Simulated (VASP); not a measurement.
# PbSe2 (I4/mcm) in VASP: a series of runs

Runs on PbSe2. Level: r2SCAN. Tasks: single point.

Everything below comes from runs of VASP 6.6.1. Logs are shortened: lines on timing, memory, paths and dates and some standing lists are left out, and cuts for length are marked.

### Step 1. Starting point

It takes space group I4/mcm (No. 140, tetragonal). The conventional cell has a = 6.477 Å, b = 6.477 Å, c = 7.804 Å, α = 90.00°, β = 90.00°, γ = 90.00°. Pb (site symmetry 422) is surrounded by 8 Se at 3.20 Å. Se (site symmetry m2m) is surrounded by 1 Se at 2.38 Å.

The cell comes from a database or a generator and needn't be the stable form of this composition.

### Step 2. Single point, r2SCAN

Input file INCAR:

```
SYSTEM = PbSe2
PREC = Accurate
ENCUT = 250
EDIFF = 1E-6
ISMEAR = 0
SIGMA = 0.05
LREAL = .FALSE.
LASPH = .TRUE.
NELM = 100
ALGO = Normal
ISIF = 2
LWAVE = .FALSE.
LCHARG = .FALSE.
METAGGA = R2SCAN
LMIXTAU = .TRUE.
ADDGRID = .FALSE.
```

Input file KPOINTS:

```
Automatic mesh
0
G
  2 2 2
  0 0 0
```

Input file POSCAR:

```
PbSe2
1.0
   -3.2386329600      3.2386329600      3.9021962900
    3.2386329600     -3.2386329600      3.9021962900
    3.2386329600      3.2386329600     -3.9021962900
Pb Se
2 4
Direct
    0.7500000000      0.7500000000      0.0000000000
    0.2500000000      0.2500000000      0.0000000000
    0.1298167350      0.3701832650      0.5000000000
    0.8701832650      0.6298167350      0.5000000000
    0.3701832650      0.8701832650      0.2403665300
    0.6298167350      0.1298167350      0.7596334700
```

Potentials or basis: VASP PAW PBE potentials, release 64 (Pb_d, Se).

Launch:

```
$ cat potpaw_PBE.64/Pb_d/POTCAR potpaw_PBE.64/Se/POTCAR > POTCAR
$ mpirun -np 1 vasp_std > vasp.out
```

OUTCAR:

```text
SYSTEM = PbSe2
   PREC = Accurate
   ENCUT = 250
   EDIFF = 1E-6
   ISMEAR = 0
   LREAL = .FALSE.
   LASPH = .TRUE.
   NELM = 100
   ISIF = 2
   METAGGA = R2SCAN

 Found      4 irreducible k-points:

 Following reciprocal coordinates:
            Coordinates               Weight
  0.000000  0.000000  0.000000      1.000000
  0.500000 -0.000000  0.000000      4.000000
  0.500000  0.500000  0.000000      2.000000
  0.500000  0.500000  0.500000      1.000000
   k-points           NKPTS =      4   k-points in BZ     NKDIM =      4   number of bands    NBANDS=     31
   number of dos      NEDOS =    301   number of ions     NIONS =      6
   total plane-waves  NPLWV =  32768
   dimension x,y,z NGX =    32 NGY =   32 NGZ =   32
   dimension x,y,z NGXF=    64 NGYF=   64 NGZF=   64
   ions per type =               2   4
   NGX,Y,Z   is equivalent  to a cutoff of   8.84,  8.84,  8.84 a.u.
   NGXF,Y,Z  is equivalent  to a cutoff of  17.68, 17.68, 17.68 a.u.
 SYSTEM =  PbSe2
   PREC   = accura    normal or accurate (medium, high low for compatibility)
   ISTART =      0    job   : 0-new  1-cont  2-samecut
   ICHARG =      2    charge: 1-file 2-atom 10-const
   ISPIN  =      1    spin polarized calculation?
   LNONCOLLINEAR =      F non collinear calculations
   LSORBIT =      F    spin-orbit coupling
   LASPH  =      T    aspherical Exc in radial PAW
   ENCUT  =  250.0 eV  18.37 Ry    4.29 a.u.   7.76  7.76  7.76*2*pi/ulx,y,z
   NELM   =    100;   NELMIN=  2; NELMDL= -5     # of ELM steps
   EDIFF  = 0.1E-05   stopping-criterion for ELM
   LREAL  =      F    real-space projection
   EDIFFG = 0.1E-04   stopping-criterion for IOM
   NSW    =      0    number of steps for IOM
   IBRION =     -1    ionic relax: 0-MD 1-quasi-New 2-CG
   NFREE  =      0    steps in history (QN), initial steepest desc. (CG)
   ISIF   =      2    stress and relaxation
   ISYM   =      2    0-nonsym 1-usesym 2-fastsym
   POTIM  = 0.5000    time-step for ionic-motion
   TEBEG  =    0.0;   TEEND  =   0.0 temperature during run
   PSTRESS=    0.0 pullay stress
   NELECT =      52.0000    total number of electrons
   NUPDOWN=      -1.0000    fix difference up-down
   EMIN   =  10.00;   EMAX   =-10.00  energy-range for DOS
   EFERMI =   0.00;   METHOD = LEGACY
   ISMEAR =     0;   SIGMA  =   0.05  broadening in eV -4-tet -1-fermi 0-gaus
   EFERMI_NEDOS =   21; number of points for ismear=-14 and -15
   IALGO  =     38    algorithm
   IMIX   =      4    mixing-type and parameters
     AMIX     =   0.40;   BMIX     =  1.00
     AMIX_MAG =   1.60;   BMIX_MAG =  1.00
  volume/ion in A,a.u.               =      27.29       184.14
  Fermi-wavevector in a.u.,A,eV,Ry     =   1.116979  2.110785 16.975208  1.247643
  Thomas-Fermi vector in A             =   2.253598
   LORBIT       =      0    0 simple, 1 ext, 2 COOP (PROOUT), +10 PAW based schemes
   METAGGA = R2SCAN    functional components
   LHFCALC =     F    Hartree Fock is set to
   AEXX    =    0.0000 exact exchange contribution
   IVDW    =     0    specifies the selected vdW correction
   LEPSILON=     F    determine dielectric tensor
   LRPA    =     F    only Hartree local field effects (RPA)
 non-spin polarized calculation
 Gauss-broadening in eV      SIGMA  =   0.05
  energy-cutoff  :      250.00
  volume of cell :      163.72
 maximum number of plane-waves:      1482
 NGX is ok and might be reduce to    32
   NGX = 15   NGY = 15   NGZ = 15

 number of electron      51.9999955 magnetization

 Free energy of the ion-electron system (eV)
  ---------------------------------------------------
  ext. energy  EPLUGINS =         0.00000000
  ---------------------------------------------------
  free energy    TOTEN  =      -171.60145173 eV

  energy without entropy =     -171.60145173  energy(sigma->0) =     -171.60145173

 E-fermi :   4.9489     XC(G=0):  -9.9989

 val. band max:        4.7208501597   @ k =   0.5000   0.5000   0.5000
 cond. band min:       5.5696443466   @ k =   0.5000  -0.0000   0.0000
 fundamental gap:      0.8487941869
 Fermi energy:         4.9488920790

 k-point     1 :       0.0000    0.0000    0.0000
  band No.  band energies     occupation
      1     -13.2374      2.00000
      2     -13.2250      2.00000
      3     -13.2249      2.00000
      4     -13.1794      2.00000
      5     -13.1537      2.00000
      6     -13.1537      2.00000
[... 23 lines left out ...]
     30       8.2252      0.00000
     31       9.0578      0.00000

 k-point     2 :       0.5000   -0.0000    0.0000
  band No.  band energies     occupation
      1     -13.1916      2.00000
      2     -13.1916      2.00000
      3     -13.1857      2.00000
      4     -13.1857      2.00000
      5     -13.1844      2.00000
      6     -13.1844      2.00000
[... 23 lines left out ...]
     30       7.4250      0.00000
     31       8.0151      0.00000

 k-point     3 :       0.5000    0.5000    0.0000
  band No.  band energies     occupation
      1     -13.2480      2.00000
      2     -13.2336      2.00000
      3     -13.1931      2.00000
      4     -13.1622      2.00000
      5     -13.1572      2.00000
      6     -13.1528      2.00000
[... 23 lines left out ...]
     30       6.8649      0.00000
     31       7.0845      0.00000

 k-point     4 :       0.5000    0.5000    0.5000
  band No.  band energies     occupation
      1     -13.2289      2.00000
      2     -13.1979      2.00000
      3     -13.1979      2.00000
      4     -13.1782      2.00000
      5     -13.1629      2.00000
      6     -13.1607      2.00000
[... 23 lines left out ...]
     30       7.2061      0.00000
     31       7.2061      0.00000

------------------------ aborting loop because EDIFF is reached ----------------------------------------

  FORCE on cell =-STRESS in cart. coord.  units (eV):
  Direction    XX          YY          ZZ          XY          YZ          ZX
  --------------------------------------------------------------------------------------
  -------------------------------------------------------------------------------------
  Total        0.7156831      0.7156831      1.7039202      0.0000000     -0.0000000     -0.0000000
  in kB        7.0038809      7.0038809     16.6750547      0.0000000     -0.0000000     -0.0000000
  external PRESSURE =      10.2276055 kB  Pullay stress =       0.0000000 kB

 VOLUME and BASIS-vectors are now :
 -----------------------------------------------------------------------------
  energy-cutoff  :      250.00
  volume of cell :      163.72
      direct lattice vectors                 reciprocal lattice vectors
    -3.238632960  3.238632960  3.902196290     0.000000000  0.154386127  0.128132970
     3.238632960 -3.238632960  3.902196290     0.154386127  0.000000000  0.128132970
     3.238632960  3.238632960 -3.902196290     0.154386127  0.154386127  0.000000000

 POSITION                                       TOTAL-FORCE (eV/Angst)
 -----------------------------------------------------------------------------------
      0.00000      0.00000      5.85329        -0.000000      0.000000      0.000000
      0.00000      0.00000      1.95110        -0.000000      0.000000      0.000000
      2.39778      0.84086      0.00000         0.128207     -0.128207     -0.000000
      0.84086      2.39778      3.90220        -0.128207      0.128207      0.000000
      2.39778     -0.84086      3.90220         0.128207      0.128207      0.000000
      0.84086      4.07949      0.00000        -0.128207     -0.128207     -0.000000
 -----------------------------------------------------------------------------------
    total drift:                               -0.000000      0.000000     -0.000000

  FREE ENERGIE OF THE ION-ELECTRON SYSTEM (eV)
  ---------------------------------------------------
  free  energy   TOTEN  =      -171.6014517343 eV

  energy  without entropy=     -171.6014517343  energy(sigma->0) =     -171.60145173
```

OSZICAR:

```text
N       E                     dE             d eps       ncg     rms          rms(c)
DAV:   1     0.216205270058E+03    0.21621E+03   -0.16400E+04   256   0.956E+02
DAV:   2    -0.148845111289E+03   -0.36505E+03   -0.35741E+03   290   0.333E+02
DAV:   3    -0.182117907728E+03   -0.33273E+02   -0.33010E+02   320   0.112E+02
[... 19 lines left out ...]
DAV:  23    -0.171601461988E+03    0.21462E-05   -0.15422E-05   282   0.247E-02    0.708E-03
DAV:  24    -0.171601457290E+03    0.46985E-05   -0.12744E-06   206   0.695E-03    0.358E-03
DAV:  25    -0.171601456241E+03    0.10489E-05   -0.66961E-07   145   0.621E-03    0.371E-03
DAV:  26    -0.171601452222E+03    0.40193E-05   -0.25918E-07   145   0.491E-03    0.265E-03
DAV:  27    -0.171601451734E+03    0.48747E-06   -0.15622E-07   131   0.263E-03
   1 F= -.17160145E+03 E0= -.17160145E+03  d E =-.326485E-11
```

stdout:

```text
POSCAR found type information on POSCAR PbSe
 POSCAR found :  2 types and       6 ions
 scaLAPACK will be used
 -----------------------------------------------------------------------------
|                                                                             |
|                                                                             |
|     You enforced a specific xc type in the INCAR file but a different       |
|     I HOPE YOU KNOW WHAT YOU ARE DOING!                                     |
|                                                                             |
 -----------------------------------------------------------------------------

 LDA part: xc-table for (None), standard interpolation
 POSCAR, INCAR and KPOINTS ok, starting setup
 FFT: planning ... GRIDC
 FFT: planning ... GRID_SOFT
 FFT: planning ... GRID
 WAVECAR not read
 entering main loop
```

It took 65 s on 1 thread of AMD EPYC 9R45 (Zen 5), shared host; peak memory 0.15 GiB.

These settings aren't checked as converged: the numbers below hold their error.

Results:

| Item | Value |
| --- | --- |
| Free energy | -171.6015 eV |
| Largest force | 0.181 eV/Å |
| Band gap on the k mesh | 0.85 eV, indirect (least direct gap 1.60 eV) |

Caveat: the k mesh is coarse (spacing up to 0.69 Å⁻¹), so the values aren't converged; the cutoff is under 1.25 times the usual one of these potentials, so pressure, stress and relaxed cells hold a basis-set (Pulay) error; the PAW data sets were made with another functional, which shifts forces and pressure a little; spin-orbit coupling is left out, which as a rule narrows the gap of such compounds by several tenths of an eV.

### Step 3. Single point, r2SCAN

INCAR is that of step 2.

KPOINTS is that of step 2.

Input file POSCAR:

```
PbSe2
1.0
   -3.2386329600      3.2386329600      3.9021962900
    3.2386329600     -3.2386329600      3.9021962900
    3.2386329600      3.2386329600     -3.9021962900
Pb Se
2 4
Direct
    0.7304110000      0.7513090000     -0.0106910000
    0.2519090000      0.2503800000     -0.0125730000
    0.1378290000      0.3876140000      0.5029130000
    0.8722050000      0.6342090000      0.5034930000
    0.3624380000      0.8833170000      0.2521630000
    0.6218500000      0.1340620000      0.7621160000
```

Potentials or basis: VASP PAW PBE potentials, release 64 (Pb_d, Se).

Launch:

```
$ cat potpaw_PBE.64/Pb_d/POTCAR potpaw_PBE.64/Se/POTCAR > POTCAR
$ mpirun -np 1 vasp_std > vasp.out
```

It took 70 s on 1 thread of AMD EPYC 9R45 (Zen 5), shared host; peak memory 0.15 GiB.

The run converged, but some of its settings lie outside the range that counts as converged, so its numbers aren't taken as properties of the crystal.

What came out:

- Free energy: -171.5802 eV
- Largest force: 0.396 eV/Å
- Band gap on the k mesh: 0.85 eV, indirect (least direct gap 1.54 eV)

Caveat: the k mesh is coarse (spacing up to 0.69 Å⁻¹), so the values aren't converged; the cutoff is under 1.25 times the usual one of these potentials, so pressure, stress and relaxed cells hold a basis-set (Pulay) error; the PAW data sets were made with another functional, which shifts forces and pressure a little; spin-orbit coupling is left out, which as a rule narrows the gap of such compounds by several tenths of an eV.

### Step 4. Single point, r2SCAN

Changes to INCAR since step 3:

```diff
@@ -2,3 +2,3 @@
 PREC = Accurate
-ENCUT = 250
+ENCUT = 300
 EDIFF = 1E-6
```

KPOINTS is that of step 3.

Input file POSCAR:

```
PbSe2
1.0
   -3.2386329600      3.2386329600      3.9021962900
    3.2386329600     -3.2386329600      3.9021962900
    3.2386329600      3.2386329600     -3.9021962900
Pb Se
2 4
Direct
    0.7500000000      0.7500000000      0.0000000000
    0.2500000000      0.2500000000      0.0000000000
    0.1298167350      0.3701832650      0.5000000000
    0.8701832650      0.6298167350      0.5000000000
    0.3701832650      0.8701832650      0.2403665300
    0.6298167350      0.1298167350      0.7596334700
```

Potentials or basis: VASP PAW PBE potentials, release 64 (Pb_d, Se).

Launch:

```
$ cat potpaw_PBE.64/Pb_d/POTCAR potpaw_PBE.64/Se/POTCAR > POTCAR
$ mpirun -np 1 vasp_std > vasp.out
```

OUTCAR:

```text
SYSTEM = PbSe2
   PREC = Accurate
   ENCUT = 300
   EDIFF = 1E-6
   ISMEAR = 0
   LREAL = .FALSE.
   LASPH = .TRUE.
   NELM = 100
   ISIF = 2
   METAGGA = R2SCAN

 Found      4 irreducible k-points:

 Following reciprocal coordinates:
            Coordinates               Weight
  0.000000  0.000000  0.000000      1.000000
  0.500000 -0.000000  0.000000      4.000000
  0.500000  0.500000  0.000000      2.000000
  0.500000  0.500000  0.500000      1.000000
   k-points           NKPTS =      4   k-points in BZ     NKDIM =      4   number of bands    NBANDS=     31
   number of dos      NEDOS =    301   number of ions     NIONS =      6
   total plane-waves  NPLWV =  46656
   dimension x,y,z NGX =    36 NGY =   36 NGZ =   36
   dimension x,y,z NGXF=    72 NGYF=   72 NGZF=   72
   ions per type =               2   4
   NGX,Y,Z   is equivalent  to a cutoff of   9.95,  9.95,  9.95 a.u.
   NGXF,Y,Z  is equivalent  to a cutoff of  19.89, 19.89, 19.89 a.u.
 SYSTEM =  PbSe2
   PREC   = accura    normal or accurate (medium, high low for compatibility)
   ISTART =      0    job   : 0-new  1-cont  2-samecut
   ICHARG =      2    charge: 1-file 2-atom 10-const
[... 59 lines left out ...]
 cond. band min:       5.5694643272   @ k =   0.5000  -0.0000   0.0000
 fundamental gap:      0.8494767934
 Fermi energy:         4.9469554800

 k-point     1 :       0.0000    0.0000    0.0000
  band No.  band energies     occupation
      1     -13.2435      2.00000
      2     -13.2312      2.00000
      3     -13.2312      2.00000
      4     -13.1858      2.00000
      5     -13.1597      2.00000
      6     -13.1597      2.00000
[... 125 lines left out ...]
     30       7.2054      0.00000
     31       7.2054      0.00000

------------------------ aborting loop because EDIFF is reached ----------------------------------------

  FORCE on cell =-STRESS in cart. coord.  units (eV):
  Direction    XX          YY          ZZ          XY          YZ          ZX
  --------------------------------------------------------------------------------------
  -------------------------------------------------------------------------------------
  Total        0.6100222      0.6100222      1.6478064      0.0000000      0.0000000     -0.0000000
  in kB        5.9698528      5.9698528     16.1259089      0.0000000      0.0000000     -0.0000000
  external PRESSURE =       9.3552049 kB  Pullay stress =       0.0000000 kB

 VOLUME and BASIS-vectors are now :
 -----------------------------------------------------------------------------
  energy-cutoff  :      300.00
  volume of cell :      163.72
      direct lattice vectors                 reciprocal lattice vectors
    -3.238632960  3.238632960  3.902196290     0.000000000  0.154386127  0.128132970
     3.238632960 -3.238632960  3.902196290     0.154386127  0.000000000  0.128132970
     3.238632960  3.238632960 -3.902196290     0.154386127  0.154386127  0.000000000

 POSITION                                       TOTAL-FORCE (eV/Angst)
 -----------------------------------------------------------------------------------
      0.00000      0.00000      5.85329        -0.000000     -0.000000      0.000000
      0.00000      0.00000      1.95110        -0.000000     -0.000000      0.000000
      2.39778      0.84086      0.00000         0.130693     -0.130693      0.000000
      0.84086      2.39778      3.90220        -0.130693      0.130693      0.000000
      2.39778     -0.84086      3.90220         0.130693      0.130693      0.000000
      0.84086      4.07949      0.00000        -0.130693     -0.130693     -0.000000
 -----------------------------------------------------------------------------------
    total drift:                                0.000000      0.000000      0.000000

  FREE ENERGIE OF THE ION-ELECTRON SYSTEM (eV)
  ---------------------------------------------------
  free  energy   TOTEN  =      -171.5967448349 eV

  energy  without entropy=     -171.5967448349  energy(sigma->0) =     -171.59674483
```

OSZICAR:

```text
N       E                     dE             d eps       ncg     rms          rms(c)
DAV:   1     0.262162690953E+03    0.26216E+03   -0.18169E+04   248   0.113E+03
DAV:   2    -0.140215047734E+03   -0.40238E+03   -0.39391E+03   262   0.356E+02
DAV:   3    -0.181390043931E+03   -0.41175E+02   -0.40352E+02   320   0.129E+02
[... 13 lines left out ...]
DAV:  17    -0.171597018138E+03    0.15719E-03   -0.10228E-03   353   0.239E-01    0.157E-01
DAV:  18    -0.171596719749E+03    0.29839E-03   -0.19141E-03   360   0.319E-01    0.409E-02
DAV:  19    -0.171596743057E+03   -0.23308E-04   -0.28907E-04   330   0.107E-01    0.169E-02
DAV:  20    -0.171596744213E+03   -0.11557E-05   -0.67819E-06   275   0.153E-02    0.175E-02
DAV:  21    -0.171596744835E+03   -0.62196E-06   -0.85710E-07   173   0.878E-03
   1 F= -.17159674E+03 E0= -.17159674E+03  d E =-.397055E-11
```

stdout:

```text
POSCAR found type information on POSCAR PbSe
 POSCAR found :  2 types and       6 ions
 scaLAPACK will be used
 -----------------------------------------------------------------------------
|                                                                             |
|                                                                             |
|     You enforced a specific xc type in the INCAR file but a different       |
|     I HOPE YOU KNOW WHAT YOU ARE DOING!                                     |
|                                                                             |
 -----------------------------------------------------------------------------

 LDA part: xc-table for (None), standard interpolation
 POSCAR, INCAR and KPOINTS ok, starting setup
 FFT: planning ... GRIDC
 FFT: planning ... GRID_SOFT
 FFT: planning ... GRID
 WAVECAR not read
 entering main loop
```

Run time: 65 s. Hardware: 1 thread of AMD EPYC 9R45 (Zen 5), shared host; peak memory 0.18 GiB.

These settings aren't checked as converged: the numbers below hold their error.

What came out:

```
Free energy            : -171.5967 eV
Pressure               : 0.9 GPa
Largest force          : 0.185 eV/Å
Band gap on the k mesh : 0.85 eV, indirect (least direct gap 1.60 eV)
```

Caveat: the k mesh is coarse (spacing up to 0.69 Å⁻¹), so the values aren't converged; the PAW data sets were made with another functional, which shifts forces and pressure a little; spin-orbit coupling is left out, which as a rule narrows the gap of such compounds by several tenths of an eV.
